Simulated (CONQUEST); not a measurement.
GaP under changes of volume

One of the cells (20.236 Å³/atom); the others are scaled copies at fixed shape and fractional positions:

```
Ga P
1.0
     3.84172    0.00000    0.00000
     0.00000    6.33293    0.00000
     0.00000    0.00000    6.65405
Ga P
4 4
Direct
  0.00000 0.00005 0.66667
  0.50000 0.00005 0.16667
  0.00000 0.50005 0.33333
  0.50000 0.50005 0.83333
  0.00000 0.37395 0.66667
  0.50000 0.37395 0.16667
  0.00000 0.87395 0.33333
  0.50000 0.87395 0.83333
```

Measurements of this composition are mostly on another form, of space group No. 216.

```yaml
Program: CONQUEST 1.3
Functional: PBE
Potentials_or_basis: PseudoDojo NC PBE, SZ, grid of 36 × 60 × 64 points
k_mesh: 7 × 4 × 4
Occupations: fermi-dirac, width 0.05 eV
Spin: no spin polarisation
```

| volume (Å³/atom) | energy over the lowest point (meV/atom) | pressure (GPa) | gap on the mesh (eV) | largest force (eV/Å) |
| --- | --- | --- | --- | --- |
| 19.022 | 140.38 | 16.0 | 2.75 | 0.077 |
| 19.427 | 103.26 | 13.5 | 2.53 | 0.064 |
| 19.831 | 72.13 | 11.2 | 2.32 | 0.054 |
| 20.236 | 46.68 | 9.0 | 2.11 | 0.047 |
| 20.641 | ? | ? | ? | ? |
| 21.046 | 11.28 | 5.2 | 1.73 | 0.027 |
| 21.450 | 0.00 | 3.7 | 1.54 | 0.024 |

Problem. What does the run at 20.641 Å³/atom give?

Solution. Energy over the lowest point 26.54 meV/atom; pressure 7.0 GPa; gap on the mesh 1.92 eV; largest force 0.039 eV/Å.

Worked out: A Birch-Murnaghan fit of order 3 (a polynomial in V^(-2/3)) to the other rows has no minimum within the range. It gives 26.61 meV/atom at 20.641 Å³/atom, against the run's 26.54, and -dE/dV = 7.0 GPa, against 7.0. A straight line through the other rows of the gap, of slope -10 eV per unit of ln V, gives 1.92 eV, against the run's 1.92.

Energies are extrapolated to zero smearing.

Caveats: the atomic basis is small; an odd mesh through Γ misses points on the zone boundary, where band edges often lie; the basis of atomic orbitals isn't converged, which shifts pressures, moduli and gaps. Spin-orbit coupling on Ga is left out.

Time and hardware: 7 timed runs behind this (PBE equation of state) took 20 to 21 s of wall time each (median 20 s), on one thread of Intel Xeon Platinum 8488C (Sapphire Rapids). Launch command: `Conquest`. The hosts were shared with other jobs, which can slow a run.
